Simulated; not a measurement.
**IrPt: equation of state with PBEsol**

Crystal: IrPt.

```
Pt Ir
1.0
     1.39242    0.80392    4.49970
    -1.39242    0.80392    4.49970
     0.00000   -1.60783    4.49970
Pt Ir
1 1
Direct
  0.50000 0.50000 0.50000
  0.00000 0.00000 0.00000
```

The cell comes from a database or a generator and needn't be the stable form of this composition.

| Property | Result |
| --- | --- |
| Program | unnamed code |
| Task | equation of state |
| Functional | PBEsol |
| Potentials or basis | PseudoDojo standard |
| Cutoff | 1143 eV |
| Density cutoff | 4572 eV |
| k mesh | 11 × 11 × 11 |
| Occupations | fermi-dirac, width 0.05 eV |
| Spin | no spin polarisation |

* Equilibrium volume: 14.51 Å³/atom
* Bulk modulus at fixed shape and positions: 336 GPa
* Pressure derivative of the bulk modulus: 5.3

Energy against volume, from the lowest point:
| volume (Å³/atom) | energy (meV/atom) |
| --- | --- |
| 14.204 | 7.15 |
| 14.506 | 0.00 |
| 14.809 | 6.10 |
| 15.111 | 23.85 |
| 15.413 | 51.82 |
| 15.715 | 88.75 |
| 16.017 | 133.51 |

All runs of the series together: 3 min on 2 threads of Intel(R) Xeon(R) Processor @ 2.50GHz (Skylake/Cascade Lake), with other jobs on the host.

Caveat: the cell was scaled at fixed shape and fractional positions, which overstates the stiffness of a crystal with free parameters, most of all of layers and chains. Spin-orbit coupling is left out, which matters for the levels of Ir, Pt.
